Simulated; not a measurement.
# LuAs: response to strain

Aim: deform LuAs (equal xy, yz and zx engineering shear strains of +4 %) and compute stress, forces and field gradients with LAPW, PAW and all-electron datasets made for the crystal.

Program: an electronic-structure code. Level of theory: DFT r²SCAN, scalar-relativistic. These are calculated values, not measurements.

1 further run of the same task is left out (it didn't finish).

### 1 The structure to begin with

Symmetry: Fm-3m, No. 225, cubic system. The conventional cell has a = 5.676 Å, b = 5.676 Å, c = 5.676 Å, α = 90.00°, β = 90.00°, γ = 90.00°. Lu (site symmetry m-3m) is surrounded by 6 As at 2.84 Å. Around As (site symmetry m-3m) lie 6 Lu at 2.84 Å.

Structure file:

```cif
data_structure
_symmetry_space_group_name_H-M 'Fm-3m'
_symmetry_Int_Tables_number 225
_cell_length_a 5.6764
_cell_length_b 5.6764
_cell_length_c 5.6764
_cell_angle_alpha 90.000
_cell_angle_beta 90.000
_cell_angle_gamma 90.000
_cell_volume 182.90
loop_
_atom_site_label
_atom_site_type_symbol
_atom_site_symmetry_multiplicity
_atom_site_Wyckoff_symbol
_atom_site_fract_x
_atom_site_fract_y
_atom_site_fract_z
_atom_site_occupancy
Lu1 Lu 4 b 0.50000 0.00000 0.00000 1
As1 As 4 a 0.00000 0.00000 0.00000 1
```

The file gives the conventional cell by its symmetry; the runs use the cell typed in the input.

Atoms are numbered in the order of the input: Lu1, As2.

### 2 After the deformation

Space group Fm-3m before, R-3m after.

### 3 Full-potential LAPW

input.yaml

```yaml
crystal:
  lattice:
    - [0.1135276299, 2.8949545619, 2.8949545619]
    - [2.8949545619, 0.1135276299, 2.8949545619]
    - [2.8949545619, 2.8949545619, 0.1135276299]
  atoms:
    - { symbol: Lu, position: [0.5, 0.5, 0.5] }
    - { symbol: As, position: [0.0, 0.0, 0.0] }
kpoints:
  mp_grid: { grid: [10, 10, 10] }
scf:
  occupations: { method: fermi_dirac, width: 0.08 }
hamiltonian:
  xc: r2scan
  pseudopotentials: { kind: all_electron, lapw: { basis_error: 0.0005 } }
output:
  forces: true
  stress: true
  eigenvalues: true
```

Launch:

```
$ dft run input.yaml --threads 1 --pin off --max-ram 2048MiB --backend cpu --events-out ev --progress --plain --runs-dir out
```

Standard output (excerpt; [...] marks lines left out):

```text
LAPW: plane waves up to 8.330 Å⁻¹, error target 5.0e-4 eV per atom; small_component_spin mean_spin; As in spheres of 1.339 Å, 23 of its electrons in bands, Dirac shells []; Lu in spheres of 1.500 Å, 41 of its electrons in bands, Dirac shells []
[...]
Pseudopotentials: kind: all_electron
Pseudopotential: Lu, LAPW, valence charge 41, Koelling and Harmon's equation, gaussian nucleus
Pseudopotential: As, LAPW, valence charge 23, Koelling and Harmon's equation, gaussian nucleus
Functional definition: r2SCAN
[...]
Crystal: 2 atoms, lattice volume = 45.671 Å³
Basis set: ecut = 264.3837679383494 eV, 441 PW (Γ), exchange–correlation at level 3
Bands: 39, of which v1, the nominal top of the filled ones, is band 32 counted from 1 (31 counted from 0)
Symmetry: 12 space group operations
Space group: R-3m (ITA 166), of the structure as read, at distance tolerance 3.6e-5 Å
k-points: 116 of 1000
[...]
SCF iter   1: F=—  HF=-457823.463151 eV  |F-HF|=—  |Δ(HF+E_count)|=         —  Δρ=3.63e-2  dr2=1.23e0  dr2_τ=6.14e-1  ethr=1.93e-3  ⟨swp⟩=2.0  Hψ=27380  notcnv=0
[...]
the basis was enlarged: its passes take 4.7 MiB over the memory plan, 1 of 1 planned eigensolver slots
[...]
SCF iter   8: F=-457823.349687 eV  HF=-457823.349687 eV  |F-HF|=3.55e-9  |Δ(HF+E_count)|=   4.70e-7  Δρ=2.66e-6  dr2=5.53e-9  dr2_τ=6.90e-9  ethr=1.30e-10  ⟨swp⟩=3.0  Hψ=14384  notcnv=0
[...]
SCF converged after 8 iterations
Free energy (F): -457823.349687 eV
[...]
E sigma→0 (E₀):  -457823.347851 eV
Entropy (-TS):   -0.003672 eV (-1.836 meV/atom)
Fermi energy:    14.675601 eV
[...]
--- Forces (eV/Å), atoms counted from 1 ---
  atom   1  Lu     0.00000000    -0.00000000    -0.00000000
  atom   2  As     0.00000000    -0.00000000     0.00000000
[...]
--- Stress (GPa, compression-positive) ---
       -0.030915      -2.172117      -2.172117
       -2.172117      -0.030915      -2.172117
       -2.172117      -2.172117      -0.030915
  P = ⅓ Tr σ = -0.0309 GPa (-0.309 kbar)
--- Band table (eV; the first three rows and the last of 116) ---
[...]
```

Wall time 59 s (1 thread of Arm Neoverse V1, shared host); peak memory 0.73 GiB.

Read from it: pressure -0.03 GPa; no gap.

### 4 PAW on the default files

input.yaml: that of step 3 with these lines changed.

```diff
@@ -14,3 +14,3 @@
   xc: r2scan
-  pseudopotentials: { kind: all_electron, lapw: { basis_error: 0.0005 } }
+  pseudopotentials: { kind: paw }
 output:
@@ -19 +19,2 @@
   eigenvalues: true
+  efg: { contact_densities: true }
```

Launch:

```
$ dft run input.yaml --threads 1 --pin off --max-ram 2048MiB --backend cpu --events-out ev --progress --plain --runs-dir out
```

Standard output (excerpt; [...] marks lines left out):

```text
Lu: output.efg is read without spin–orbit coupling, which moves field gradients at and beside such atoms by some per cent and up to a factor of two; PAW files take it under magnetization.noncollinear and magnetization.spin_orbit
[...]
Pseudopotentials: kind: paw
Pseudopotential: Lu, paw, valence charge 25, recommended cutoff 500 eV (meta_gga)
Pseudopotential: As, paw, valence charge 15, recommended cutoff 500 eV (meta_gga)
[... 1 set-up line as earlier in the session ...]
[...]
Crystal: 2 atoms, lattice volume = 45.671 Å³
Basis set: ecut = 500 eV, 1159 PW (Γ), exchange–correlation on 120×120×120 points (64 copies of the dense FFT grid, shifted against one another)
Bands: 24, of which v1, the nominal top of the filled ones, is band 20 counted from 1 (19 counted from 0)
[... 2 set-up lines as earlier in the session ...]
[...]
Free energy (F): -19611.652825 eV
[...]
E sigma→0 (E₀):  -19611.650987 eV
Entropy (-TS):   -0.003676 eV (-1.838 meV/atom)
Fermi energy:    13.568828 eV
[...]
--- Forces (eV/Å), atoms counted from 1 ---
  atom   1  Lu    -0.00000000    -0.00000000    -0.00000000
  atom   2  As    -0.00000000    -0.00000000    -0.00000000
[...]
--- Stress (GPa, compression-positive) ---
       -0.005549      -2.171548      -2.171548
       -2.171548      -0.005549      -2.171548
       -2.171548      -2.171548      -0.005549
  P = ⅓ Tr σ = -0.0055 GPa (-0.055 kbar)
--- PAW observables at the nuclei: V_zz in 10²¹ V/m², potentials from the cell's mean, atoms counted from 1 ---
  atom   1  Lu V_zz =    -1.172573   η = 0.0000   by run symmetry: allowed
            electrostatic potential = -13869.809351 V   contact ρ = 6961531.583839 e/Å³
  atom   2  As V_zz =    +1.430077   η = 0.0000   by run symmetry: allowed
            electrostatic potential = -4521.135962 V   contact ρ = 235282.050266 e/Å³
--- Band table (eV; the first three rows and the last of 116) ---
[... band rows left out ...]
[...]
```

It took 24 s on 1 thread of Arm Neoverse V1, shared host; peak memory 0.57 GiB.

Read from it: pressure -0.01 GPa; no gap; Vzz Lu1 -1.17 (η = 0.00), As2 1.43 (η = 0.00) (10²¹ V/m²).

### 5 All-electron PAW on datasets made for the crystal

input.yaml: that of step 4 with these lines changed.

```diff
@@ -14,3 +14,3 @@
   xc: r2scan
-  pseudopotentials: { kind: paw }
+  pseudopotentials: { kind: all_electron, datasets: crystal }
 output:
```

Launch:

```
$ dft run input.yaml --threads 1 --pin off --max-ram 2048MiB --backend cpu --events-out ev --progress --plain --runs-dir out
```

Standard output (excerpt; [...] marks lines left out):

```text
[...]
Lu: output.efg is read without spin–orbit coupling, which moves field gradients at and beside such atoms by some per cent and up to a factor of two; PAW files take it under magnetization.noncollinear and magnetization.spin_orbit
[...]
[... 1 set-up line as earlier in the session ...]
Pseudopotential: Lu, paw, valence charge 25, recommended cutoff 340 eV (normal), Koelling and Harmon's equation, gaussian nucleus
Pseudopotential: As, paw, valence charge 15, recommended cutoff 340 eV (normal), Koelling and Harmon's equation, gaussian nucleus
[... 1 set-up line as earlier in the session ...]
[...]
Crystal: 2 atoms, lattice volume = 45.671 Å³
Basis set: ecut = 340 eV, 653 PW (Γ), exchange–correlation on 108×108×108 points (27 copies of the dense FFT grid, shifted against one another)
Bands: 24, of which v1, the nominal top of the filled ones, is band 20 counted from 1 (19 counted from 0)
[...]
Fermi energy:    14.675590 eV
[...]
  The terms above E_closure are by the made datasets' own strengths, without shells solved beside the bands.
--- Forces (eV/Å), atoms counted from 1 ---
  atom   1  Lu     0.00000000    -0.00000000    -0.00000000
  atom   2  As     0.00000000     0.00000000     0.00000000
[...]
--- Stress (GPa, compression-positive) ---
       -0.029673      -2.172026      -2.172026
       -2.172026      -0.029673      -2.172026
       -2.172026      -2.172026      -0.029673
  P = ⅓ Tr σ = -0.0297 GPa (-0.297 kbar)
--- PAW observables at the nuclei: V_zz in 10²¹ V/m², potentials from the cell's mean, atoms counted from 1 ---
  atom   1  Lu V_zz =    -1.186402   η = 0.0000   by run symmetry: allowed
            electrostatic potential = -13869.056196 V   contact ρ = 6948112.087776 e/Å³
  atom   2  As V_zz =    +1.414094   η = 0.0000   by run symmetry: allowed
            electrostatic potential = -4521.108148 V   contact ρ = 235195.779467 e/Å³
--- Band table (eV; the first three rows and the last of 116) ---
[... band rows left out ...]
[...]
```

Wall time 64 s (1 thread of Arm Neoverse V1, shared host); peak memory 0.99 GiB.

In short: pressure -0.03 GPa; no gap; Vzz Lu1 -1.19 (η = 0.00), As2 1.41 (η = 0.00) (10²¹ V/m²).

### 6 Side by side

Stress (GPa, compression positive):

```
          method     xx     yy     zz     yz     xz     xy
            LAPW  -0.03  -0.03  -0.03  -2.17  -2.17  -2.17
             PAW  -0.01  -0.01  -0.01  -2.17  -2.17  -2.17
crystal datasets  -0.03  -0.03  -0.03  -2.17  -2.17  -2.17
```

```
          method  pressure (GPa)  Vzz Lu1 (10²¹ V/m²)  Vzz As2 (10²¹ V/m²)  SCF cycles, all passes  time
            LAPW           -0.03                    –                    –                       8  59 s
             PAW           -0.01                -1.17                 1.43                       9  24 s
crystal datasets           -0.03                -1.19                 1.41                      12  64 s
```

### 7 What came out

| quantity | value |
| --- | --- |
| pressure | LAPW -0.03, PAW -0.01, crystal datasets -0.03 GPa |
| largest shear or deviatoric stress (LAPW) | 2.17 GPa |

The largest part of the stress beyond the pressure is 2.17 GPa in size; the atoms are carried along and not relaxed. No run of the undeformed cell stands beside it, so the pressure holds what the given cell had before the change. PAW: stress within 0.03 GPa of LAPW. Crystal datasets: stress within 0.01 GPa of LAPW. Spin-orbit coupling is left out, though the cell holds Lu; in elements this heavy it can shift bands and gaps by tenths of an eV.
